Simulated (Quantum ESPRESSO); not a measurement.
# RbCl (Fm-3m) in Quantum ESPRESSO: a series of runs, part 2 of 2

Quantum ESPRESSO 7.5.

## (3) Dielectric tensor, LDA

Input file pw.in:

```
&CONTROL
  calculation = 'scf'
  prefix = 'pwscf'
  outdir = './tmp'
  pseudo_dir = './pseudo'
  tprnfor = .true.
  tstress = .true.
  disk_io = 'low'
/
&SYSTEM
  ibrav = 0
  nat = 2
  ntyp = 2
  ecutwfc = 56
  nbnd = 14
  occupations = 'smearing'
  smearing = 'fd'
  degauss = 0.00367493
/
&ELECTRONS
  conv_thr = 4d-10
  electron_maxstep = 120
  mixing_beta = 0.5
/
ATOMIC_SPECIES
Rb    85.4678 Rb.upf
Cl    35.4500 Cl.upf
CELL_PARAMETERS angstrom
   0.0000000000    3.2740000000    3.2740000000
   3.2740000000    0.0000000000    3.2740000000
   3.2740000000    3.2740000000    0.0000000000
ATOMIC_POSITIONS angstrom
Rb     0.0000000000    0.0000000000    0.0000000000
Cl     3.2740000000    3.2740000000    3.2740000000
K_POINTS automatic
10 10 10 1 1 1
```

Input file scf2.in:

```
&CONTROL
  calculation = 'scf'
  prefix = 'pwscf'
  outdir = './tmp'
  pseudo_dir = './pseudo'
  tprnfor = .true.
  tstress = .true.
  disk_io = 'low'
/
&SYSTEM
  ibrav = 0
  nat = 2
  ntyp = 2
  ecutwfc = 56
  nbnd = 14
  occupations = 'fixed'
/
&ELECTRONS
  conv_thr = 1d-13
  electron_maxstep = 120
  mixing_beta = 0.5
  startingpot = 'file'
  startingwfc = 'file'
/
ATOMIC_SPECIES
Rb    85.4678 Rb.upf
Cl    35.4500 Cl.upf
CELL_PARAMETERS angstrom
   0.0000000000    3.2740000000    3.2740000000
   3.2740000000    0.0000000000    3.2740000000
   3.2740000000    3.2740000000    0.0000000000
ATOMIC_POSITIONS angstrom
Rb     0.0000000000    0.0000000000    0.0000000000
Cl     3.2740000000    3.2740000000    3.2740000000
K_POINTS automatic
10 10 10 1 1 1
```

Input file ph.in:

```
dielectric of RbCl
&INPUTPH
  prefix = 'pwscf'
  outdir = './tmp'
  tr2_ph = 1d-18
  fildyn = 'dyn'
  niter_ph = 90
  alpha_mix(1) = 0.7
  epsil = .true.
  trans = .false.
  zeu = .true.
/
0.0000000000 0.0000000000 0.0000000000
```

Potentials or basis: PseudoDojo 0.4.1 SR LDA standard.

Started as:

```sh
> OMP_NUM_THREADS=1 pw.x -in pw.in > pw.out
> OMP_NUM_THREADS=1 pw.x -in scf2.in > scf2.out
> OMP_NUM_THREADS=1 ph.x -in ph.in > ph.out
```

pw.out:

```text
This program is part of the open-source Quantum ESPRESSO suite
     for quantum simulation of materials; please cite
[... 9 lines left out ...]
     --------------------
     sticks:   dense  smooth     PW     G-vecs:    dense   smooth      PW
     Sum        1177    1177    361                26813    26813    4477

     Using Slab Decomposition

     bravais-lattice index     =            0
     lattice parameter (alat)  =       8.7497  a.u.
     unit-cell volume          =     473.6555 (a.u.)^3
     number of atoms/cell      =            2
     number of atomic types    =            2
     number of electrons       =        16.00
     number of Kohn-Sham states=           14
     kinetic-energy cutoff     =      56.0000  Ry
     charge density cutoff     =     224.0000  Ry
     scf convergence threshold =      4.0E-10
     mixing beta               =       0.5000
     number of iterations used =            8  plain     mixing
     Exchange-correlation= SLA  PW   NOGX NOGC
                           (   1   4   0   0   0   0   0)

     celldm(1)=   8.749687  celldm(2)=   0.000000  celldm(3)=   0.000000
     celldm(4)=   0.000000  celldm(5)=   0.000000  celldm(6)=   0.000000

     crystal axes: (cart. coord. in units of alat)
               a(1) = (   0.000000   0.707107   0.707107 )
               a(2) = (   0.707107   0.000000   0.707107 )
               a(3) = (   0.707107   0.707107   0.000000 )

     reciprocal axes: (cart. coord. in units 2 pi/alat)
               b(1) = ( -0.707107  0.707107  0.707107 )
               b(2) = (  0.707107 -0.707107  0.707107 )
               b(3) = (  0.707107  0.707107 -0.707107 )

     PseudoPot. # 1 for Rb read from file:
     Rb.upf
     Pseudo is Norm-conserving + core correction, Zval =  9.0
     Generated using ONCVPSP code by D. R. Hamann
     Using radial grid of 2226 points,  6 beta functions with:
                l(1) =   0
                l(2) =   0
                l(3) =   1
                l(4) =   1
                l(5) =   2
                l(6) =   2

     PseudoPot. # 2 for Cl read from file:
     Cl.upf
     Pseudo is Norm-conserving + core correction, Zval =  7.0
     Generated using ONCVPSP code by D. R. Hamann
     Using radial grid of 1016 points,  6 beta functions with:
                l(1) =   0
                l(2) =   0
                l(3) =   1
                l(4) =   1
                l(5) =   2
                l(6) =   2

     atomic species   valence    mass     pseudopotential
     Rb                9.00    85.46780     Rb( 1.00)
     Cl                7.00    35.45000     Cl( 1.00)

     48 Sym. Ops., with inversion, found

   Cartesian axes

     site n.     atom                  positions (alat units)
         1        Rb     tau(   1) = (   0.0000000   0.0000000   0.0000000  )
         2        Cl     tau(   2) = (   0.7071068   0.7071068   0.7071068  )

     number of k points=   110  Fermi-Dirac smearing, width (Ry)=  0.0037

     Number of k-points >= 100: set verbosity='high' to print them.

     Dense  grid:    26813 G-vectors     FFT dimensions: (  45,  45,  45)

     Initial potential from superposition of free atoms

     starting charge      15.9799, renormalised to      16.0000
     Starting wfcs are    9 randomized atomic wfcs +    5 random wfcs

     Self-consistent Calculation

     iteration #  1     ecut=    56.00 Ry     beta= 0.50
     Davidson diagonalization with overlap
     ethr =  1.00E-02,  avg # of iterations =  6.4

     Threshold (ethr) on eigenvalues was too large:
     Diagonalizing with lowered threshold

     Davidson diagonalization with overlap
     ethr =  4.64E-04,  avg # of iterations =  2.4

     total energy              =     -87.28626578 Ry
     estimated scf accuracy    <       0.07263827 Ry

     iteration #  2     ecut=    56.00 Ry     beta= 0.50
     Davidson diagonalization with overlap
     ethr =  4.54E-04,  avg # of iterations =  2.4

     total energy              =     -87.30291330 Ry
     estimated scf accuracy    <       0.00493757 Ry

     iteration #  3     ecut=    56.00 Ry     beta= 0.50
     Davidson diagonalization with overlap
     ethr =  3.09E-05,  avg # of iterations =  5.7

     total energy              =     -87.30334777 Ry
     estimated scf accuracy    <       0.00084717 Ry

     iteration #  4     ecut=    56.00 Ry     beta= 0.50
     Davidson diagonalization with overlap
     ethr =  5.29E-06,  avg # of iterations =  3.9

     total energy              =     -87.30338329 Ry
     estimated scf accuracy    <       0.00000465 Ry

     iteration #  5     ecut=    56.00 Ry     beta= 0.50
     Davidson diagonalization with overlap
     ethr =  2.91E-08,  avg # of iterations =  3.0

     total energy              =     -87.30338533 Ry
     estimated scf accuracy    <       0.00000039 Ry

     iteration #  6     ecut=    56.00 Ry     beta= 0.50
     Davidson diagonalization with overlap
     ethr =  2.42E-09,  avg # of iterations =  2.2

     total energy              =     -87.30338538 Ry
     estimated scf accuracy    <       0.00000003 Ry

     iteration #  7     ecut=    56.00 Ry     beta= 0.50
     Davidson diagonalization with overlap
     ethr =  2.18E-10,  avg # of iterations =  2.6

     total energy              =     -87.30338539 Ry
     estimated scf accuracy    <          3.7E-09 Ry

     iteration #  8     ecut=    56.00 Ry     beta= 0.50
     Davidson diagonalization with overlap
     ethr =  2.30E-11,  avg # of iterations =  2.5

     End of self-consistent calculation

     Number of k-points >= 100: set verbosity='high' to print the bands.

     the Fermi energy is     3.8707 ev

!    total energy              =     -87.30338539 Ry
     estimated scf accuracy    <          3.1E-10 Ry
     smearing contrib. (-TS)   =      -0.00000000 Ry
     internal energy E=F+TS    =     -87.30338539 Ry

     The total energy is F=E-TS. E is the sum of the following terms:
     one-electron contribution =     -20.56385541 Ry
     hartree contribution      =      15.55210071 Ry
     xc contribution           =     -23.02682063 Ry
     ewald contribution        =     -59.26481006 Ry

     convergence has been achieved in   8 iterations

     Forces acting on atoms (cartesian axes, Ry/au):

     atom    1 type  1   force =     0.00000000    0.00000000   -0.00000000
     atom    2 type  2   force =    -0.00000000   -0.00000000    0.00000000

     Total force =     0.000000     Total SCF correction =     0.000000

     Computing stress (Cartesian axis) and pressure

          total   stress  (Ry/bohr**3)                   (kbar)     P=      -14.28
  -0.00009708  -0.00000000  -0.00000000          -14.28       -0.00       -0.00
  -0.00000000  -0.00009708  -0.00000000           -0.00      -14.28       -0.00
  -0.00000000  -0.00000000  -0.00009708           -0.00       -0.00      -14.28

=------------------------------------------------------------------------------=
   JOB DONE.
=------------------------------------------------------------------------------=
```

scf2.out:

```text
This program is part of the open-source Quantum ESPRESSO suite
     for quantum simulation of materials; please cite
[... 9 lines left out ...]
     --------------------
     sticks:   dense  smooth     PW     G-vecs:    dense   smooth      PW
     Sum        1177    1177    361                26813    26813    4477
[... 130 lines left out ...]
  -0.00009717  -0.00000000   0.00000000          -14.29       -0.00        0.00
   0.00000000  -0.00009717   0.00000000            0.00      -14.29        0.00
  -0.00000000   0.00000000  -0.00009717           -0.00        0.00      -14.29

=------------------------------------------------------------------------------=
   JOB DONE.
=------------------------------------------------------------------------------=
```

It took 13 min on 1 thread of Arm Neoverse V2, shared host; peak memory 0.13 GiB.

Results:

```
Free energy                             : -1187.8231 eV
Pressure                                : -1.4 GPa
Electronic dielectric tensor (diagonal) : 2.43
Born charges (mean of the diagonal)     : Rb +1.16; Cl -1.16 e
```

Levels at points of the mesh, in eV from the valence-band top:
| k point | band 4 | band 5 | band 6 | band 7 | band 8 | band 9 | band 10 | band 11 | band 12 | band 13 |
| --- | --- | --- | --- | --- | --- | --- | --- | --- | --- | --- |
| (0.05, 0.05, 0.05) | -7.86 | -7.86 | -0.02 | 0.00 | 0.00 | 4.67 | 7.70 | 7.76 | 7.76 | 8.81 |

Electronic dielectric tensor:
```
2.43 0.00 0.00
0.00 2.43 0.00
0.00 0.00 2.43
```

Born effective charge tensors (e):
atom 1, Rb
```
1.16 0.00 0.00
0.00 1.16 0.00
0.00 0.00 1.16
```
atom 2, Cl
```
-1.16  0.00  0.00
 0.00 -1.16  0.00
 0.00  0.00 -1.16
```

## (4) Against experiment

Step 2. Against the measured high-frequency dielectric constant of RbCl, 2.19 (80 K; a printed reference work, textbook), the calculated 2.43 is off by +10.7 %.

Step 3. Measured high-frequency dielectric constant of RbCl: 2.19 (80 K; a printed reference work, textbook). This calculation gives 2.43 (+10.7 %).
